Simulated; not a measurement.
## Te₂Rh: what symmetry allows forces and stress to be

```xyz
3
Lattice="3.7830 0.0000 0.0000 -1.8915 3.2761 0.0000 0.0000 0.0000 5.1397" Properties=species:S:1:pos:R:3 pbc="T T T"
Te    0.0000    2.1841    1.3547
Te    1.8915    1.0920    3.7850
Rh    0.0000    0.0000    0.0000
```

All numbers below come from an electronic-structure code, DFT PBEsol, scalar-relativistic, plane waves, PAW.

Plane waves to 420 eV, a k mesh through Γ of 12×12×8 on the computed 3-atom cell and Gaussian smearing (0.10 eV); no spin polarisation.

This distorted cell has space group P-3m1, with 12 operations.

Q: Without a calculation: in which directions can each atom feel a force?

A: A force must be left unchanged by every operation that keeps its atom in place, so it lies in the space that those operations leave fixed. Atoms that the group maps onto each other feel forces of one size.
```
atom site symmetry operations at the site equivalent to atom allowed force (Cartesian)
 Te1            3m.                       6                   1   along (0.00, 0.00, 1.00)
 Te2            3m.                       6                   1   along (0.00, 0.00, 1.00)
 Rh3           -3m.                      12                   3                       none
```

That leaves 1 independent force component of 9. A relaxation in this cell that keeps the symmetry moves the atoms in these directions alone.

Q: And the stress tensor?

A: It must be invariant under the point group, which leaves 2 independent components: yz, xz, xy vanish; xx = yy.

Q: Do the computed values obey this?

A: Yes. Forces (eV/Å):
```
Te1  0.000  0.000  0.579
Te2  0.000  0.000 -0.579
Rh3  0.000  0.000  0.000
```

Stress (GPa, compression positive, xx yy zz yz xz xy): 12.01 12.01 9.30 0.00 0.00 0.00. The program imposes the same operations on density, forces and stress, so this confirms the analysis and is no independent test of the calculation.

The PBEsol single point behind this (3 atoms in its input) took 32 s on one thread (processor not recorded). The command was `dft run input.yaml --threads 1 --pin off --max-ram 1331MiB --backend cpu --events-out ev --progress --plain --runs-dir out`. The program was a development build.
